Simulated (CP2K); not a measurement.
# AlP (F-43m) in CP2K: settings compared

One crystal, AlP, is run at these levels: PBEsol, LDA; tasks: band structure.

Program: CP2K 2026.2. These are calculated values, not measurements. Logs are shortened: lines on timing, memory, paths and dates and some standing lists are left out, and cuts for length are marked.

**Experimental background.**

A printed reference work, data compilation reports, for a bulk crystal of AlP at 4.2 K: band gap 2.505 eV (indirect).

How close the calculation comes is told below.

### 1 The structure

The structure is cubic, space group F-43m (No. 216). The conventional cell has a = 5.451 Å, b = 5.451 Å, c = 5.451 Å, α = 90.00°, β = 90.00°, γ = 90.00°. Around P (site symmetry -43m) lie 4 Al at 2.36 Å. Around Al (site symmetry -43m) lie 4 P at 2.36 Å.

### 2 Band structure, PBEsol

File alp_bands.inp:

```
&GLOBAL
  PROJECT alp_bands
  RUN_TYPE ENERGY_FORCE
  PRINT_LEVEL LOW
&END GLOBAL
&FORCE_EVAL
  METHOD QS
  STRESS_TENSOR ANALYTICAL
  &DFT
    BASIS_SET_FILE_NAME BASIS_MOLOPT_UZH
    POTENTIAL_FILE_NAME POTENTIAL_UZH
    &MGRID
      CUTOFF 450
      REL_CUTOFF 60
      NGRIDS 4
    &END MGRID
    &QS
      METHOD GPW
      EPS_DEFAULT 1.0E-9
    &END QS
    &KPOINTS
      SCHEME MONKHORST-PACK 8 8 8
      GAMMA_CENTERED T
      SYMMETRY T
      SYMMETRY_BACKEND SPGLIB
    &END KPOINTS
    &SCF
      SCF_GUESS ATOMIC
      EPS_SCF 1.0E-6
      MAX_SCF 100
      ADDED_MOS 10
      CHOLESKY OFF
      EPS_EIGVAL 1.0E-7
      &DIAGONALIZATION ON
        ALGORITHM STANDARD
      &END DIAGONALIZATION
      &MIXING ON
        METHOD BROYDEN_MIXING
        ALPHA 0.4
        BETA 1.5
        NBUFFER 8
      &END MIXING
      &SMEAR ON
        METHOD FERMI_DIRAC
        ELECTRONIC_TEMPERATURE [K] 116.045
      &END SMEAR
    &END SCF
    &XC
      &XC_FUNCTIONAL
        &GGA_X_PBE_SOL
        &END GGA_X_PBE_SOL
        &GGA_C_PBE_SOL
        &END GGA_C_PBE_SOL
      &END XC_FUNCTIONAL
    &END XC
    &PRINT
      &KPOINTS ON
      &END KPOINTS
      &MULLIKEN ON
      &END MULLIKEN
      &MO ON
        ENERGIES T
        OCCUPATION_NUMBERS T
        &EACH
          QS_SCF 0
        &END EACH
        ADD_LAST NUMERIC
      &END MO
      &LOWDIN ON
      &END LOWDIN
      &HIRSHFELD ON
        SHAPE_FUNCTION DENSITY
      &END HIRSHFELD
      &BAND_STRUCTURE
        FILE_NAME bands.bs
        ADDED_MOS 2
        &KPOINT_SET
          UNITS B_VECTOR
          NPOINTS 10
          SPECIAL_POINT GAMMA 0.00000000 0.00000000 0.00000000
          SPECIAL_POINT X 0.50000000 0.00000000 0.50000000
          SPECIAL_POINT W 0.50000000 0.25000000 0.75000000
          SPECIAL_POINT K 0.37500000 0.37500000 0.75000000
          SPECIAL_POINT GAMMA 0.00000000 0.00000000 0.00000000
          SPECIAL_POINT L 0.50000000 0.50000000 0.50000000
          SPECIAL_POINT U 0.62500000 0.25000000 0.62500000
          SPECIAL_POINT W 0.50000000 0.25000000 0.75000000
          SPECIAL_POINT L 0.50000000 0.50000000 0.50000000
          SPECIAL_POINT K 0.37500000 0.37500000 0.75000000
        &END KPOINT_SET
        &KPOINT_SET
          UNITS B_VECTOR
          NPOINTS 10
          SPECIAL_POINT U 0.62500000 0.25000000 0.62500000
          SPECIAL_POINT X 0.50000000 0.00000000 0.50000000
        &END KPOINT_SET
      &END BAND_STRUCTURE
    &END PRINT
  &END DFT
  &SUBSYS
    &CELL
      ABC 3.8544390642 3.8544390643 3.8544390643
      ALPHA_BETA_GAMMA 60.0000000001 60.0000000007 60.0000000005
      PERIODIC XYZ
    &END CELL
    &COORD
      SCALED
      P   0.7500000000 0.7500000000 0.7500000000
      Al  0.0000000000 0.0000000000 0.0000000000
    &END COORD
    &KIND P
      BASIS_SET TZVP-MOLOPT-PBE-GTH-q5
      POTENTIAL GTH-PBE-q5
    &END KIND
    &KIND Al
      BASIS_SET TZVP-MOLOPT-PBE-GTH-q3
      POTENTIAL GTH-PBE-q3
    &END KIND
    &PRINT
      &ATOMIC_COORDINATES ON
      &END ATOMIC_COORDINATES
      &CELL ON
      &END CELL
    &END PRINT
  &END SUBSYS
  &PRINT
    &FORCES ON
    &END FORCES
    &STRESS_TENSOR ON
    &END STRESS_TENSOR
  &END PRINT
&END FORCE_EVAL
```

Potentials or basis: POTENTIAL_UZH P GTH-PBE-q5, Al GTH-PBE-q3; TZVP-MOLOPT-PBE-GTH basis.

On the command line:

```sh
$ OMP_NUM_THREADS=1 cp2k.psmp -i alp_bands.inp -o alp_bands.out
```

alp_bands.out:

```text

 CP2K| version string:                                       CP2K version 2026.2
 CP2K| Input file name                                             alp_bands.inp

 GLOBAL| Force Environment number                                              1
 GLOBAL| Basis set file name                                    BASIS_MOLOPT_UZH
 GLOBAL| Potential file name                                       POTENTIAL_UZH
 GLOBAL| MM Potential file name                                     MM_POTENTIAL
 GLOBAL| Coordinate file name                                      __STD_INPUT__
 GLOBAL| Method name                                                        CP2K
 GLOBAL| Project name                                                  alp_bands
 GLOBAL| Run type                                                   ENERGY_FORCE
 GLOBAL| FFT library                                                       FFTW3
[... 8 lines left out ...]
 GLOBAL| CPU model name                                                  UNKNOWN

 CELL| Volume [angstrom^3]:                                            40.491937
 CELL| Vector a [angstrom]:       3.854     0.000     0.000   |a| =     3.854439
 CELL| Vector b [angstrom]:       1.927     3.338     0.000   |b| =     3.854439
 CELL| Vector c [angstrom]:       1.927     1.113     3.147   |c| =     3.854439
 CELL| Angle (b,c), alpha [degree]:                                    60.000000
 CELL| Angle (a,c), beta  [degree]:                                    60.000000
 CELL| Angle (a,b), gamma [degree]:                                    60.000000
 CELL| Numerically orthorhombic:                                              NO
 CELL| Periodicity                                                           XYZ

 CELL_REF| Volume [angstrom^3]:                                        40.491937
 CELL_REF| Vector a [angstrom     3.854     0.000     0.000   |a| =     3.854439
 CELL_REF| Vector b [angstrom     1.927     3.338     0.000   |b| =     3.854439
 CELL_REF| Vector c [angstrom     1.927     1.113     3.147   |c| =     3.854439
 CELL_REF| Angle (b,c), alpha [degree]:                                60.000000
 CELL_REF| Angle (a,c), beta  [degree]:                                60.000000
[... 13 lines left out ...]

  Total number of            - Atomic kinds:                                   2
                             - Atoms:                                          2
                             - Shell sets:                                     2
                             - Shells:                                        14
                             - Primitive Cartesian functions:                  8
                             - Cartesian basis functions:                     36
                             - Spherical basis functions:                     34

  Maximum angular momentum of- Orbital basis functions:                        2
                             - Local part of the GTH pseudopotential:          0
                             - Non-local part of the GTH pseudopotential:      2

 MODULE QUICKSTEP: ATOMIC COORDINATES IN ANGSTROM

   Atom Kind Element         X             Y             Z       Z(eff)     Mass
      1    1 P    15      5.781659      3.338042      2.360352   5.0000  30.9738
      2    2 Al   13      0.000000      0.000000      0.000000   3.0000  26.9815

 SCF PARAMETERS         Density guess:                                    ATOMIC
                        --------------------------------------------------------
                        max_scf:                                             100
[... 7 lines left out ...]
                        --------------------------------------------------------
                        level_shift [a.u.]:                             0.000000
                        added MOs                                        10    0
                        --------------------------------------------------------
                        Mixing method:                            BROYDEN_MIXING
                                                charge density mixing in g-space
                        --------------------------------------------------------
                        Smear method:                                FERMI_DIRAC
                        Electronic temperature [K]:                        116.0
                        Electronic temperature [a.u.]:                  3.67E-04
                        Accuracy threshold:                             1.00E-10
                        --------------------------------------------------------
                        No outer SCF

 *******************************************************************************
                                    Kpoints
[... 72 lines left out ...]
  Electronic density on regular grids:         -7.9999999999        0.0000000001
  Core density on regular grids:                7.9999999865       -0.0000000135
[... 24 lines left out ...]
 MO|      8               0.476293              12.960593               0.000000
 MO|      9               0.577205              15.706552               0.000000
 MO|     10               0.577205              15.706556               0.000000
 MO|     11               0.659338              17.941512               0.000000
 MO|     12               0.772418              21.018569               0.000000
 MO|     13               0.772419              21.018580               0.000000
[... 263 lines left out ...]
 MO|      4               0.104050               2.831349               2.000000
 MO|      5               0.299350               8.145727               0.000000
 MO|      6               0.336316               9.151613               0.000000
 MO|      7               0.389502              10.598900               0.000000
 MO|      8               0.424935              11.563073               0.000000
 MO|      9               0.546895              14.881770               0.000000
 MO|     10               0.610427              16.610560               0.000000
 MO|     11               0.702988              19.129273               0.000000
 MO|     12               0.750227              20.414707               0.000000
 MO|     13               0.823285              22.402733               0.000000
 MO|     14               0.861971              23.455413               0.000000
 MO| Sum:                                                               8.000000
 MO| E(Fermi):            0.188934 a.u.          5.141145 eV
 MO| Band gap:            0.195300 a.u.          5.314377 eV

 [... the levels of further k-points ...]

 !-----------------------------------------------------------------------------!
                     Mulliken Population Analysis

 #  Atom  Element  Kind  Atomic population                           Net charge
       1     P        1          5.543552                             -0.543552
       2     Al       2          2.456448                              0.543552
 # Total charge                              8.000000                 -0.000000

 !-----------------------------------------------------------------------------!

 !-----------------------------------------------------------------------------!
                           Hirshfeld Charges

  #Atom  Element  Kind  Ref Charge     Population                    Net charge
      1       P      1       5.000          5.187                        -0.187
      2       Al     2       3.000          2.813                         0.187

  Total Charge                                                           -0.000
 !-----------------------------------------------------------------------------!

 LOWDIN POPULATION ANALYSIS

 #  Atom  Element  Kind  Atomic population                           Net charge
       1     P        1          5.220532                             -0.220532
       2     Al       2          2.779468                              0.220532
 # Total charge                              8.000000                 -0.000000

 KPOINTS| Band Structure Calculation
 KPOINTS| Number of k-point sets                                               2
 KPOINTS| Number of added MOs/bands                                            2
 KPOINTS| Number of k-points in set    1                                      91
 KPOINTS| In units of b-vector [2pi/Bohr]
 KPOINTS| Special point     1       GAMMA     0.000000     0.000000     0.000000
 KPOINTS| Special point     2           X     0.500000     0.000000     0.500000
 KPOINTS| Special point     3           W     0.500000     0.250000     0.750000
 KPOINTS| Special point     4           K     0.375000     0.375000     0.750000
 KPOINTS| Special point     5       GAMMA     0.000000     0.000000     0.000000
 KPOINTS| Special point     6           L     0.500000     0.500000     0.500000
 KPOINTS| Special point     7           U     0.625000     0.250000     0.625000
 KPOINTS| Special point     8           W     0.500000     0.250000     0.750000
 KPOINTS| Special point     9           L     0.500000     0.500000     0.500000
 KPOINTS| Special point    10           K     0.375000     0.375000     0.750000
 KPOINTS| Number of k-points in set    2                                      11
 KPOINTS| In units of b-vector [2pi/Bohr]
 KPOINTS| Special point     1           U     0.625000     0.250000     0.625000
 KPOINTS| Special point     2           X     0.500000     0.000000     0.500000

 ENERGY| Total FORCE_EVAL ( QS ) energy [hartree]             -8.687496753578895

 FORCES| Atomic forces [hartree/bohr]
 FORCES|   Atom     x               y               z               |f|
 FORCES|      1  2.10083068E-09  5.19796275E-08  1.04846749E-07   1.17043308E-07
 FORCES|      2 -2.52534849E-09 -5.22413512E-08 -1.04941056E-07   1.17252554E-07
 FORCES| Sum    -4.24517815E-10 -2.61723768E-10 -9.43064052E-11
 FORCES| Total atomic force                                       5.07551381E-10

 STRESS| Analytical stress tensor [bar]
 STRESS|                        x                   y                   z
 STRESS|      x        2.28864652322E+04   7.55627152849E-03   3.91616567050E-02
 STRESS|      y        7.55627152849E-03   2.28853670913E+04  -1.00197054231E+00
 STRESS|      z        3.91616567050E-02  -1.00197054231E+00   2.28867964427E+04
 STRESS| 1/3 Trace                                             2.28862095887E+04
 STRESS| Determinant                                           1.19873065379E+13

 STRESS| Eigenvectors and eigenvalues of the analytical stress tensor [bar]
 STRESS|                        1                   2                   3
 STRESS| Eigenvalues   2.28848506566E+04   2.28864644494E+04   2.28873136602E+04
 STRESS|      x          -0.015268543582      0.999200740822      0.036942538055
 STRESS|      y           0.888820973923      0.030486950797     -0.457239348859
 STRESS|      z           0.458000161453     -0.025853923728      0.888576066939
```

Wall time 22 s (1 thread of Arm Neoverse V2, shared host); peak memory 0.27 GiB.

What came out:

- Free energy: -236.3988 eV
- Pressure: 2.3 GPa
- Band gap on the k mesh: 1.47 eV, indirect (least direct gap 3.25 eV)
- Band gap along the path: 1.47 eV, indirect (least direct gap 3.25 eV)
- Mulliken charges: P -0.54; Al +0.54 e
- Hirshfeld charges: P -0.19; Al +0.19 e

Levels at the corners of the path, in eV from the valence-band top:
| point | band 1 | band 2 | band 3 | band 4 | band 5 | band 6 | band 7 | band 8 | band 9 |
| --- | --- | --- | --- | --- | --- | --- | --- | --- | --- |
| Γ | -11.58 | 0.00 | 0.00 | 0.00 | 3.25 | 4.56 | 4.56 | 4.56 | 10.28 |
| X | -9.20 | -5.38 | -2.14 | -2.14 | 1.47 | 2.51 | 11.14 | 11.14 | 13.00 |
| W | -9.14 | -4.97 | -3.26 | -2.90 | 4.36 | 6.06 | 6.61 | 6.77 | 11.44 |
| K | -9.23 | -5.09 | -3.52 | -1.76 | 2.40 | 5.32 | 8.86 | 9.19 | 9.71 |
| Γ | -11.58 | 0.00 | 0.00 | 0.00 | 3.25 | 4.56 | 4.56 | 4.56 | 10.28 |
| L | -9.87 | -5.64 | -0.77 | -0.77 | 2.79 | 5.05 | 5.05 | 9.52 | 13.05 |
| U | -9.23 | -5.09 | -3.52 | -1.76 | 2.40 | 5.32 | 8.86 | 9.19 | 9.71 |
| W | -9.14 | -4.97 | -3.26 | -2.90 | 4.36 | 6.06 | 6.61 | 6.77 | 11.44 |
| L | -9.87 | -5.64 | -0.77 | -0.77 | 2.79 | 5.05 | 5.05 | 9.52 | 13.05 |
| K | -9.23 | -5.09 | -3.52 | -1.76 | 2.40 | 5.32 | 8.86 | 9.19 | 9.71 |
| U | -9.23 | -5.09 | -3.52 | -1.76 | 2.40 | 5.32 | 8.86 | 9.19 | 9.71 |
| X | -9.20 | -5.38 | -2.14 | -2.14 | 1.47 | 2.51 | 11.14 | 11.14 | 13.00 |

Caveat: Mulliken charges move with the basis; the potentials were made for another functional, which shifts forces and pressure; the basis of atomic orbitals isn't converged, which shifts pressures, moduli and gaps.

### 3 Band structure, LDA

Edit alp_bands.inp of step 2 so:

```diff
@@ -10,3 +10,3 @@
     BASIS_SET_FILE_NAME BASIS_MOLOPT_UZH
-    POTENTIAL_FILE_NAME POTENTIAL_UZH
+    POTENTIAL_FILE_NAME GTH_POTENTIALS
     &MGRID
@@ -14,3 +14,3 @@
       REL_CUTOFF 60
-      NGRIDS 4
+      NGRIDS 5
     &END MGRID
@@ -44,3 +44,3 @@
         METHOD FERMI_DIRAC
-        ELECTRONIC_TEMPERATURE [K] 116.045
+        ELECTRONIC_TEMPERATURE 580.23
       &END SMEAR
@@ -49,6 +49,6 @@
       &XC_FUNCTIONAL
-        &GGA_X_PBE_SOL
-        &END GGA_X_PBE_SOL
-        &GGA_C_PBE_SOL
-        &END GGA_C_PBE_SOL
+        &LDA_X
+        &END LDA_X
+        &LDA_C_PW
+        &END LDA_C_PW
       &END XC_FUNCTIONAL
@@ -68,10 +68,5 @@
       &END MO
-      &LOWDIN ON
-      &END LOWDIN
-      &HIRSHFELD ON
-        SHAPE_FUNCTION DENSITY
-      &END HIRSHFELD
       &BAND_STRUCTURE
         FILE_NAME bands.bs
-        ADDED_MOS 2
+        ADDED_MOS 6
         &KPOINT_SET
@@ -101,4 +96,5 @@
     &CELL
-      ABC 3.8544390642 3.8544390643 3.8544390643
-      ALPHA_BETA_GAMMA 60.0000000001 60.0000000007 60.0000000005
+      A 3.8544390642 0.0000000000 0.0000000000
+      B 1.9272195321 3.3380421470 0.0000000000
+      C 1.9272195321 1.1126807157 3.1471363174
       PERIODIC XYZ
@@ -106,4 +102,3 @@
     &COORD
-      SCALED
-      P   0.7500000000 0.7500000000 0.7500000000
+      P   5.7816585963 3.3380421470 2.3603522380
       Al  0.0000000000 0.0000000000 0.0000000000
@@ -112,3 +107,3 @@
       BASIS_SET TZVP-MOLOPT-PBE-GTH-q5
-      POTENTIAL GTH-PBE-q5
+      POTENTIAL GTH-PADE-q5
     &END KIND
@@ -116,3 +111,3 @@
       BASIS_SET TZVP-MOLOPT-PBE-GTH-q3
-      POTENTIAL GTH-PBE-q3
+      POTENTIAL GTH-PADE-q3
     &END KIND
```

Potentials or basis: GTH_POTENTIALS P GTH-PADE-q5, Al GTH-PADE-q3; TZVP-MOLOPT-PBE-GTH basis.

On the command line:

```sh
$ OMP_NUM_THREADS=1 cp2k.psmp -i alp_bands.inp -o alp_bands.out
```

Run time: 20 s. Hardware: 1 thread of Arm Neoverse V2, shared host; peak memory 0.27 GiB.

It converged, with:

```yaml
Free_energy: -238.4473 eV
Pressure: -1.2 GPa
Band_gap_on_the_k_mesh: 1.52 eV, indirect (least direct gap 3.14 eV)
Band_gap_along_the_path: 1.52 eV, indirect (least direct gap 3.14 eV)
Mulliken_charges: P -0.51; Al +0.51 e
```

Levels at the corners of the path, in eV from the valence-band top:
```
point  band 1  band 2  band 3  band 4  band 5  band 6  band 7  band 8  band 9
    Γ  -11.58    0.00    0.00    0.00    3.14    4.51    4.51    4.51   10.29
    X   -9.20   -5.40   -2.15   -2.15    1.52    2.51   11.04   11.04   12.96
    W   -9.15   -5.01   -3.25   -2.90    4.41    5.99    6.56    6.74   11.37
    K   -9.23   -5.12   -3.51   -1.77    2.43    5.30    8.81    9.14    9.59
    Γ  -11.58    0.00    0.00    0.00    3.14    4.51    4.51    4.51   10.29
    L   -9.87   -5.64   -0.79   -0.79    2.73    5.05    5.05    9.47   13.02
    U   -9.23   -5.12   -3.51   -1.77    2.43    5.30    8.81    9.14    9.59
    W   -9.15   -5.01   -3.25   -2.90    4.41    5.99    6.56    6.74   11.37
    L   -9.87   -5.64   -0.79   -0.79    2.73    5.05    5.05    9.47   13.02
    K   -9.23   -5.12   -3.51   -1.77    2.43    5.30    8.81    9.14    9.59
    U   -9.23   -5.12   -3.51   -1.77    2.43    5.30    8.81    9.14    9.59
    X   -9.20   -5.40   -2.15   -2.15    1.52    2.51   11.04   11.04   12.96
```

Caveat: Mulliken charges move with the basis; the basis of atomic orbitals isn't converged, which shifts pressures, moduli and gaps.

### 4 How close it comes

Step 2. Measured gap of AlP: 2.505 eV (indirect; 4.2 K; a printed reference work, data compilation). This calculation gives 1.47 eV (-1.04 eV). The value is that of PBEsol in an atomic basis (POTENTIAL_UZH P GTH-PBE-q5, Al GTH-PBE-q3; TZVP-MOLOPT-PBE-GTH basis), whose error adds to the functional's,, without temperature or zero-point motion. Semilocal functionals fall short of measured gaps as a rule.

Step 3. Measured gap of AlP: 2.505 eV (indirect; 4.2 K; a printed reference work, data compilation). This calculation gives 1.52 eV (-0.99 eV). The value is that of LDA in an atomic basis (GTH_POTENTIALS P GTH-PADE-q5, Al GTH-PADE-q3; TZVP-MOLOPT-PBE-GTH basis), whose error adds to the functional's,, without temperature or zero-point motion. Semilocal functionals fall short of measured gaps as a rule.
